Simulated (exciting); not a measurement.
# TiPd (P4/mmm) in exciting: electric field gradients with BLYP+TS

Aim: the electric field gradients of TiPd with BLYP+TS.

Everything below comes from runs of exciting sodium. Logs are shortened: lines on timing, memory, paths and dates and some standing lists are left out, and cuts for length are marked.

### Step 1. The undisturbed crystal

Symmetry: P4/mmm, No. 123, tetragonal system. The conventional cell has a = 2.815 Å, b = 2.815 Å, c = 3.866 Å, α = 90.00°, β = 90.00°, γ = 90.00°. Pd (site symmetry 4/mmm) has 8 Ti at 2.77 Å and 4 Pd at 2.81 Å as nearest neighbours. Ti (site symmetry 4/mmm) is surrounded by 8 Pd at 2.77 Å and 4 Ti at 2.81 Å.

The cell comes from a database or a generator and needn't be the stable form of this composition.

### Step 2. Electric field gradients, BLYP+TS, spin-orbit coupling, no magnetisation (volume scaled by 1.04)

run_exciting.py reads:

```python
import subprocess
import xml.etree.ElementTree as ET
from ase.io import read
from ase.units import Bohr

atoms = read("TiPd.cif")
import spglib
from ase import Atoms
cell, positions, numbers = spglib.find_primitive((atoms.cell[:], atoms.get_scaled_positions(), atoms.numbers), symprec=1e-5)
atoms = Atoms(numbers, cell=cell, scaled_positions=positions, pbc=True)
rmt = {'Pd': 2.3, 'Ti': 2.0}  # bohr
tasks = """
<groundstate do="fromscratch" ngridk="7 7 5" rgkmax="9" gmaxvr="18" lmaxapw="10" lmaxmat="10" lmaxvr="8" stype="Gaussian" swidth="0.00036749" nempty="54" ValenceRelativity="iora*" epsengy="1e-05" epspot="1e-05" maxscl="60" tforce="true" outputlevel="normal">
  <libxc exchange="XC_GGA_X_B88" correlation="XC_GGA_C_LYP"/>
  <spin spinorb="true"/>
</groundstate>
<properties>
  <EFG/>
  <mossbauer/>
  <TSvdW/>
</properties>
"""

root = ET.Element("input")
ET.SubElement(root, "title").text = "TiPd"
structure = ET.SubElement(root, "structure", speciespath="./", tshift="false")
crystal = ET.SubElement(structure, "crystal", scale="1.0")
for vector in atoms.cell / Bohr:
    ET.SubElement(crystal, "basevect").text = " ".join(f"{x:.12f}" for x in vector)
symbols = atoms.get_chemical_symbols()
for element in dict.fromkeys(symbols):
    species = ET.SubElement(structure, "species", speciesfile=element + ".xml", rmt=str(rmt[element]))
    for symbol, position in zip(symbols, atoms.get_scaled_positions(wrap=False)):
        if symbol == element:
            ET.SubElement(species, "atom", coord=" ".join(f"{x:.12f}" for x in position))
root.extend(ET.fromstring("<tasks>" + tasks + "</tasks>"))
ET.indent(root)
ET.ElementTree(root).write("input.xml")
subprocess.run(["exciting_smp"], check=True)
```

TiPd.cif reads:

```cif
data_TiPd
_cell_length_a 2.85174893
_cell_length_b 2.85174893
_cell_length_c 3.91663539
_cell_angle_alpha 90.00000000
_cell_angle_beta 90.00000000
_cell_angle_gamma 90.00000000
_space_group_name_H-M_alt 'P4/mmm'
_space_group_name_Hall '-P 4 2'
_space_group_IT_number 123
loop_
_space_group_symop_operation_xyz
'x,y,z'
'-x,-y,-z'
'-y,x,z'
'y,-x,-z'
'-x,-y,z'
'x,y,-z'
'y,-x,z'
'-y,x,-z'
'x,-y,-z'
'-x,y,z'
'-y,-x,-z'
'y,x,z'
'-x,y,-z'
'x,-y,z'
'y,x,-z'
'-y,-x,z'
loop_
_atom_site_label
_atom_site_type_symbol
_atom_site_symmetry_multiplicity
_atom_site_Wyckoff_symbol
_atom_site_fract_x
_atom_site_fract_y
_atom_site_fract_z
_atom_site_occupancy
Pd1 Pd 1 d 0.5000000000 0.5000000000 0.5000000000 1
Ti1 Ti 1 a 0.0000000000 0.0000000000 0.0000000000 1
```

Potentials or basis: all-electron LAPW+lo, shipped species files, valence relativity iora*.

Launch:

```
> OMP_NUM_THREADS=1 python run_exciting.py
```

What it wrote:

```text
================================================================================
EXCITING SODIUM started
[... 10 lines left out ...]

 Lattice vectors (cartesian) :
      5.3890244573      0.0000000000      0.0000000000
      0.0000000000      5.3890244573      0.0000000000
      0.0000000000      0.0000000000      7.4013682219

 Reciprocal lattice vectors (cartesian) :
      1.1659225815      0.0000000000      0.0000000000
      0.0000000000      1.1659225815      0.0000000000
      0.0000000000      0.0000000000      0.8489221342

 Unit cell volume                           :     214.9474613850
 Brillouin zone volume                      :       1.1540039219

 Species :    1 (Pd)
     parameters loaded from                 :    Pd.xml
     name                                   :    palladium
     nuclear charge                         :     -46.00000000
     electronic charge                      :      46.00000000
     atomic mass                            :  193991.79260000
     muffin-tin radius                      :       2.30000000
     # of radial points in muffin-tin       :     350

     atomic positions (lattice) :
       1 :   0.50000000  0.50000000  0.50000000

 Species :    2 (Ti)
     parameters loaded from                 :    Ti.xml
     name                                   :    titanium
     nuclear charge                         :     -22.00000000
     electronic charge                      :      22.00000000
     atomic mass                            :   87256.20311000
     muffin-tin radius                      :       2.00000000
     # of radial points in muffin-tin       :     350

     atomic positions (lattice) :
       1 :   0.00000000  0.00000000  0.00000000

 Total number of atoms per unit cell        :       2

 Spin treatment                             :    spin-polarised
 Spin-orbit coupling is included
 Global magnetic field (cartesian) :        0.00000000   0.00000000   0.00000000
 non-collinear magnetisation

 Number of Bravais lattice symmetries       :      16
 Number of crystal symmetries               :      16

 k-point grid                               :       7    7    5
 Total number of k-points                   :      30
 k-point set is reduced with crystal symmetries

 R^MT_min * |G+k|_max (rgkmax)              :       9.00000000
 Species with R^MT_min                      :       2 (Ti)
 Maximum |G+k| for APW functions            :       4.50000000
 Maximum |G| for potential and density      :      18.00000000

 G-vector grid sizes                        :      32    32    45
 Total number of G-vectors                  :   21271

 Maximum angular momentum used for
     APW functions                          :      10
     computing H and O matrix elements      :      10
     potential and density                  :       8
     inner part of muffin-tin               :       2

 Total nuclear charge                       :     -68.00000000
 Total electronic charge                    :      68.00000000
 Total core charge                          :      38.00000000
 Total valence charge                       :      30.00000000

 Number of empty states                     :      54
 Total number of valence states             :     140

 Maximum Hamiltonian size                   :     367
 Maximum number of plane-waves              :     341
 Total number of local-orbitals             :      26

 Exchange-correlation type                  :     100
     libxc; exchange: Becke 88; correlation: Lee, Yang & Parr (see libxc for references)

 Smearing scheme                            :    Gaussian
 Smearing width                             :       0.00036749

 Using multisecant Broyden potential mixing
[... 6 lines left out ...]
* Groundstate module started                                                   *
********************************************************************************
 Output level for this task is set to normal

++++++++++++++++++++++++++++++++++++++++++++++++++++++++++++++++++++++++++++++++
[... 5 lines left out ...]
+ SCF iteration number :    1                                                  +
++++++++++++++++++++++++++++++++++++++++++++++++++++++++++++++++++++++++++++++++
 Total energy                               :     -5850.76979353
 _______________________________________________________________
 Fermi energy                               :         0.40064065
 Kinetic energy                             :      6165.10203060
 Coulomb energy                             :    -11829.85450600
 Exchange energy                            :      -182.68782166
 Correlation energy                         :        -3.32949647
 No external B-field energy in total energy

 DOS at Fermi energy (states/Ha/cell)       :       249.68956348

 Electron charges :
     core                                   :        38.00000000
     core leakage                           :         0.00000013
     valence                                :        30.00000000
     interstitial                           :         5.10660420
     charge in muffin-tin spheres :
                  atom     1    Pd          :        41.71895961
                  atom     2    Ti          :        21.17443619
     total charge in muffin-tins            :        62.89339580
     total charge                           :        68.00000000

 Moments :
     interstitial                 :    -0.00000000    -0.00000000     0.00000000
     moment in muffin-tin spheres :
         atom     1    Pd         :     0.00000000     0.00000000     0.00000000
         atom     2    Ti         :     0.00000000     0.00000000     0.00000000
     total moment in muffin-tins  :     0.00000000     0.00000000     0.00000000
     total moment                 :    -0.00000000    -0.00000000     0.00000000
[... 775 lines left out ...]
 Electron charges :
     core                                   :        38.00000000
     core leakage                           :         0.00000013
     valence                                :        30.00000000
     interstitial                           :         4.12828323
     charge in muffin-tin spheres :
                  atom     1    Pd          :        44.35154760
                  atom     2    Ti          :        19.52016917
     total charge in muffin-tins            :        63.87171677
     total charge                           :        68.00000000

 Moments :
     interstitial                 :     0.00000000    -0.00000000     0.00000000
     moment in muffin-tin spheres :
         atom     1    Pd         :     0.00000000     0.00000000     0.00000000
         atom     2    Ti         :     0.00000000     0.00000000     0.00000000
     total moment in muffin-tins  :     0.00000000     0.00000000     0.00000000
     total moment                 :     0.00000000    -0.00000000     0.00000000

 RMS change in effective potential (target) :  0.442206E-07  ( 0.100000E-04)
 Absolute change in total energy   (target) :  0.442595E-05  ( 0.100000E-04)
 Charge distance                   (target) :  0.701092E-08  ( 0.100000E-04)
 Abs. change in max-nonIBS-force   (target) :   0.00000      ( 0.500000E-04)

++++++++++++++++++++++++++++++++++++++++++++++++++++++++++++++++++++++++++++++++
| Convergency criteria checked for the last 2 iterations                       +
| Convergence targets achieved. Performing final SCF iteration                 +
++++++++++++++++++++++++++++++++++++++++++++++++++++++++++++++++++++++++++++++++
 Total energy                               :     -5901.68454968
 _______________________________________________________________
 Fermi energy                               :         0.39376792
 Kinetic energy                             :      6133.55259523
 Coulomb energy                             :    -11848.06126977
 Exchange energy                            :      -183.83553690
 Correlation energy                         :        -3.34033823
 No external B-field energy in total energy

 DOS at Fermi energy (states/Ha/cell)       :        96.73641794

 Electron charges :
     core                                   :        38.00000000
     core leakage                           :         0.00000013
     valence                                :        30.00000000
     interstitial                           :         4.12828315
     charge in muffin-tin spheres :
                  atom     1    Pd          :        44.35154755
                  atom     2    Ti          :        19.52016930
     total charge in muffin-tins            :        63.87171685
     total charge                           :        68.00000000

 Moments :
     interstitial                 :     0.00000000    -0.00000000     0.00000000
     moment in muffin-tin spheres :
         atom     1    Pd         :     0.00000000     0.00000000     0.00000000
         atom     2    Ti         :     0.00000000     0.00000000     0.00000000
     total moment in muffin-tins  :     0.00000000     0.00000000     0.00000000
     total moment                 :     0.00000000    -0.00000000     0.00000000

++++++++++++++++++++++++++++++++++++++++++++++++++++++++++++++++++++++++++++++++
+ Self-consistent loop stopped                                                 +
++++++++++++++++++++++++++++++++++++++++++++++++++++++++++++++++++++++++++++++++
 STATE.OUT is written

--------------------------------------------------------------------------------
- Writing atomic positions and forces                                          -
--------------------------------------------------------------------------------

 Atomic positions (lattice) :
 atom     1  Pd  :     0.50000000    0.50000000    0.50000000
 atom     2  Ti  :     0.00000000    0.00000000    0.00000000

 Total atomic forces including IBS (cartesian) :
 atom     1  Pd  :     0.00000000    0.00000000    0.00000000
 atom     2  Ti  :     0.00000000    0.00000000    0.00000000

 Atomic force components including IBS (cartesian) :
 atom     1  Pd  :     0.00000000    0.00000000    0.00000000   HF force
                 :    -0.00000000    0.00000000    0.00000000   core correction
                 :    -0.00000000    0.00000000    0.00000000   IBS correction
 atom     2  Ti  :    -0.00000000    0.00000000    0.00000000   HF force
                 :     0.00000000    0.00000000    0.00000000   core correction
                 :     0.00000000    0.00000000    0.00000000   IBS correction

********************************************************************************
* Groundstate module stopped                                                   *
********************************************************************************

--------------------------------------------------------------------------------
- CAUTION! Warnings have been written in file WARNING.OUT !                    -
--------------------------------------------------------------------------------
================================================================================
| EXCITING SODIUM stopped                                                      =
================================================================================
```

Run time: 6.9 min. Hardware: 1 thread of Arm Neoverse V1, shared host; peak memory 0.18 GiB.

Results:

```
Band gap on the k mesh                            : none (metal or under the smearing width)
All electrons inside the program's atomic spheres : Pd 44.35; Ti 19.52 (radii Pd 2.3, Ti 2.0 bohr)
Dispersion energy per atom                        : -0.569 eV
```

Electric field gradients, principal values (1e21 V/m²):
```
atom     Vxx     Vyy     Vzz     η
1 Pd  -0.484  -0.484   0.969  0.00
2 Ti   0.204   0.204  -0.408  0.00
```

Caveat: the field gradient of a metal still moves by tens of percent with the k mesh; total energies with spin-orbit coupling aren't reliable in this program, so none is listed and the log's shouldn't be used; the dispersion energy is computed afterwards and isn't part of the total energy; EFG.OUT prints the tensor in atomic units and with the sign opposite to the usual one.
